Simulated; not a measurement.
Debugging band-curvature effective masses by finite differences of BN, space group Fmm2 (the DFT code, driven from Python).

The script, `bn_mass.py`:
```python
import dft as az
import numpy as np

MESH = (4.5, 4, 4)
ECUT = 420
SCF_TOL = 1e-09
SMEARING = "fixed"

cell = (
    az.Lattice.of((0.0, 3.495316, 2.166091), (1.251632, 0.0, 2.166091), (1.251632, 3.495316, 0.0))
    .atom("B", (4.9e-05, 4.9e-05, 0.999951))
    .atom("N", (2 / 3, 2 / 3, 1 / 3))
)

calculation = (
    cell.calculation()
    .kpoints(*MESH)
    .basis(ECUT)
    .scf(tolerance=SCF_TOL)
    .functional(az.Functional.LDA)
    .occupations(SMEARING)
)
out = calculation.band_table().run()
report = out.report
levels = np.array(report["eigenvalues_ev"])
filled = round(report["n_electrons"] / 2)
edges = {"top filled band": (filled - 1, levels[:, filled - 1].argmax()), "lowest empty band": (filled, levels[:, filled].argmin())}
gap = levels[:, filled].min() - levels[:, filled - 1].max()
print(f"gap on the mesh {gap:.3f} eV")
if gap <= 0.05:
    print("no gap: band-edge masses have no meaning here")
    edges = {}
reciprocal = 2 * np.pi * np.linalg.inv(out.lattice.cell_ang).T
step = 0.008  # 1/A

pairs = [(0, 1), (0, 2), (1, 2)]
moves = [sign * axis for axis in np.eye(3) for sign in (-1, 1)]
moves += [s1 * np.eye(3)[i] + s2 * np.eye(3)[j] for i, j in pairs for s1 in (1, -1) for s2 in (1, -1)]
for name, (band, index) in edges.items():
    together = int(np.sum(np.abs(levels[index] - levels[index, band]) < 2e-3))
    print(name, "at k =", np.round(report["kpoints_frac"][index], 4), f"E = {levels[index, band]:.4f} eV, degeneracy {together}")
    centre = np.array(report["kpoints_frac"][index]) @ reciprocal
    points = [centre] + [centre + step * move for move in moves]
    table = calculation.band_structure(points, intervals=1, cartesian=True).run().band_structure().channels[0].eigenvalues_ev
    if together > 1:
        level = np.flatnonzero(np.abs(levels[index] - levels[index, band]) < 2e-3)
        along = (table[1, level] + table[2, level] - 2 * table[0, level]) / step ** 2
        print("  degenerate level, no single mass tensor; masses of its branches along x:", np.round(7.61996 / along, 3), "m_e")
        continue
    e = table[:, band]
    hessian = np.diag((e[1:7:2] + e[2:7:2] - 2 * e[0]) / step ** 2)
    for (i, j), (pp, pm, mp, mm) in zip(pairs, e[7:].reshape(3, 4)):
        hessian[i, j] = hessian[j, i] = (pp - pm - mp + mm) / (4 * step ** 2)
    curvatures, axes = np.linalg.eigh(hessian)
    slope = (e[2:7:2] - e[1:7:2]) / (2 * step)
    print("  slope (eV A):", np.round(slope, 3) + 0.0, "" if np.abs(slope).max() < 0.05 else "- no extremum here, so these are local curvatures and no band-edge masses")
    for curvature, axis in zip(curvatures, axes.T):
        print(f"  principal mass {7.61996 / curvature:8.3f} m_e along", np.round(axis, 2) + 0.0)
```

`python bn_mass.py` gives:
```text
Traceback (most recent call last):
  File "bn_mass.py", line 16, in <module>
    cell.calculation()
    ~~~~~~~~~~~~~~~~~~
    .kpoints(*MESH)
    ~~~~~~~~^^^^^^^
  ...
dft.errors.InputError: .kpoints: mesh[0] is a whole number (an int, never a float), got 4.5
```
(Library frames cut from the traceback.)

Find the fault and give the corrected script.

The fault: a mesh division isn't a whole number. The correction:

```diff
--- before
+++ after
@@ -3,3 +3,2 @@
 
-MESH = (4.5, 4, 4)
 ECUT = 420
@@ -16,3 +15,3 @@
     cell.calculation()
-    .kpoints(*MESH)
+    .kpoints(8)
     .basis(ECUT)
```

With that change:

```console
$ python bn_mass.py
gap on the mesh 3.625 eV
top filled band at k = [-0.5    0.375 -0.125] E = 4.0769 eV, degeneracy 1
  slope (eV A): [-0.814  0.     0.   ] - no extremum here, so these are local curvatures and no band-edge masses
  principal mass   -0.533 m_e along [0. 0. 1.]
  principal mass   -1.290 m_e along [1. 0. 0.]
  principal mass   -1.898 m_e along [0. 1. 0.]
lowest empty band at k = [ 0.  -0.5 -0.5] E = 7.7022 eV, degeneracy 1
  slope (eV A): [0. 0. 0.]
  principal mass    2.303 m_e along [1. 0. 0.]
  principal mass    0.834 m_e along [0. 1. 0.]
  principal mass    0.223 m_e along [0. 0. 1.]
```

Semilocal gaps usually lie well under measured ones. The structure comes from a database of computed cells and needn't be a stable or known phase. Levels are Kohn-Sham eigenvalues on this mesh. The masses are finite-difference curvatures at extrema found on a coarse mesh, which needn't be the true band edges; a step that is long against the gap makes them too heavy. At a valence maximum the curvature is negative (the hole mass is its size); mixed signs mark a saddle. Spin-orbit coupling is left out, and light masses scale with the Kohn-Sham gap. Hardware and time: 4.7 s on 1 thread of Arm Neoverse V2, with other jobs on the host, peak memory 0.35 GiB.
